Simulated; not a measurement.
# Defect calculation, host Si

All numbers below come from DFT PBE, scalar-relativistic, plane waves, PAW. Settings: 420 eV cutoff, 2×2×2 k-mesh, shifted by half a step, Gaussian smearing of 0.01 eV, collinear spin in charge 0 alone.

Host crystal, relaxed:

```xyz
2
Lattice="0.0000 2.7350 2.7350 2.7350 0.0000 2.7350 2.7350 2.7350 0.0000" Properties=species:S:1:pos:R:3 pbc="T T T"
Si    4.1026    4.1026    4.1026
Si    2.7350    2.7350    2.7350
```

Supercell of 32 atoms, rows in host cell vectors: -1 3 -1; 3 -1 -1; -1 -1 -1. Atoms relax at the host's cell from a start displaced at random by 0.06 Å near the defect, so other minima may exist. The cell is small, so energies carry finite-size errors of tenths of an eV. The host's Kohn–Sham gap is 0.61 eV. Atoms are taken from and returned to the elements' standard states. Charged cells are corrected for image charges with the computed static dielectric tensor (mean 13.0) and aligned with the host's potential at far atoms (alignment terms reach 0.31 eV; the program doubts the alignment in some charges, where it is up to 0.31 eV). No band-filling term is added, and the Fermi level counts from the host's valence band top.

Starting moments were lost in some runs.

The defect is a foreign atom on a Si site at (0.750, 0.750, 0.750) of the host cell.

```json
{"charge": "0", "E_f at the valence band top (eV)": "1.74", "over the neutral state (eV)": "0.00", "moment (μB)": "0.50", "largest move (Å)": "0.19", "atoms near the site": "3 Si at 2.55 Å, 1 Si at 2.58 Å"}
{"charge": "-1", "E_f at the valence band top (eV)": "1.64", "over the neutral state (eV)": "-0.10", "moment (μB)": "0.00", "largest move (Å)": "0.16", "atoms near the site": "4 Si at 2.52 Å"}
```

Among the charges computed the stable one is -1 at the valence band top and stays so across the gap. In charge 0 the extra carrier would gain by moving to a band edge of the host, so it isn't bound in the gap. In charge 0 the cell has partly filled bands: a level of the defect may be part filled, the carrier may sit in the host's bands, or levels may cross between the k points, so transitions that involve it are doubtful. Without the alignment that the program doubts, the level (0/-1) would lie at 0.21 eV, inside the gap, so these runs don't decide whether the defect changes charge there. Fractional moments come from partly filled bands of the small cell.

(1) Which element is it? Judge by the nearest distance in charge 0 and covalent radii.
A. In
B. Ba
C. Sc
D. Br
E. Ni

Answers

(1) A. The nearest neighbour is Si at 2.55 Å, and the summed covalent radii with Si are 3.26 Å for Ba, 2.31 Å for Br, 2.53 Å for In, 2.35 Å for Ni, 2.81 Å for Sc, so In fits best. Bonds can miss such sums by a tenth of an ångström or more.

Cost: 3 runs of about 21 core-minutes in all, on Intel Xeon Processor @ 2.10GHz (Emerald Rapids) (shared hosts).